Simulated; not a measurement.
## Defect calculation, host GaP

Level of theory: DFT PBE, scalar-relativistic, plane waves, PAW. Run with 420 eV cutoff, 2×2×2 k-mesh, shifted by half a step, Gaussian smearing of 0.01 eV, collinear spin in charge 0 alone.

Host crystal, relaxed:

```
CELL_PARAMETERS angstrom
0.00000 2.75256 2.75256
2.75256 0.00000 2.75256
2.75256 2.75256 0.00000
ATOMIC_POSITIONS crystal
Ga 0.00000 0.00000 0.00000
P 0.25000 0.25000 0.25000
```

Supercell of 32 atoms, rows in host cell vectors: 1 -3 1; -3 1 1; 1 1 -3. Atoms relax at the host's cell from a start displaced at random by 0.05 Å near the defect, so other minima may exist. The cell is small, so energies carry finite-size errors of tenths of an eV. The host's Kohn–Sham gap is 1.58 eV. Atoms are taken from and returned to the elements' standard states. Charged cells are corrected for image charges with the computed static dielectric tensor (mean 12.9) and aligned with the host's potential at far atoms (alignment terms reach 0.13 eV; the program doubts the alignment in some charges, where it is up to 0.13 eV). No band-filling term is added, and the Fermi level counts from the host's valence band top.

The defect is a foreign atom on a P site at (0.250, 0.250, 0.250) of the host cell.

```json
{"charge": "+1", "E_f at the valence band top (eV)": "2.47", "over the neutral state (eV)": "0.39", "moment (μB)": "0.00", "largest move (Å)": "0.07", "atoms near the site": "4 Ga at 2.44 Å"}
{"charge": "0", "E_f at the valence band top (eV)": "2.08", "over the neutral state (eV)": "0.00", "moment (μB)": "0.50", "largest move (Å)": "0.03", "atoms near the site": "3 Ga at 2.40 Å, 1 Ga at 2.43 Å"}
{"charge": "-1", "E_f at the valence band top (eV)": "2.00", "over the neutral state (eV)": "-0.07", "moment (μB)": "0.00", "largest move (Å)": "0.02", "atoms near the site": "4 Ga at 2.37 Å"}
```

Among the charges computed the stable one is -1 at the valence band top and stays so across the gap. In charge +1, 0 the extra carrier would gain by moving to a band edge of the host, so it isn't bound in the gap. In charge +1, 0 the cell has partly filled bands: a level of the defect may be part filled, the carrier may sit in the host's bands, or levels may cross between the k points, so transitions that involve it are doubtful. Fractional moments come from partly filled bands of the small cell.

(1) Which element is it? Judge by the nearest distance in charge 0 and covalent radii.
A. Pd
B. Na
C. Si
D. Rh
E. Tl

Results:

(1) C. The nearest neighbour is Ga at 2.40 Å, and the summed covalent radii with Ga are 2.88 Å for Na, 2.61 Å for Pd, 2.64 Å for Rh, 2.33 Å for Si, 2.67 Å for Tl, so Si fits best. Bonds can miss such sums by a tenth of an ångström or more.

Time and hardware: 7 of the runs behind this (inputs of 2 to 32 atoms) needed 1.4 s to 13 min of wall time each (median 28 s), on 1 to 4 threads of Arm Neoverse V1 or Intel Xeon Platinum 8259CL (Skylake/Cascade Lake), where recorded. Among them: PBE single point, 14 s on 4 threads; PBE relaxation (3 runs), 98 s to 13 min each on 4 threads. Launch command of the longest: `dft run input.yaml --threads 4 --pin off --max-ram 10240MiB --backend cpu --events-out ev --progress --plain --runs-dir out`. This isn't a like-for-like benchmark. Some machines were shared with other jobs. The program was a development build.
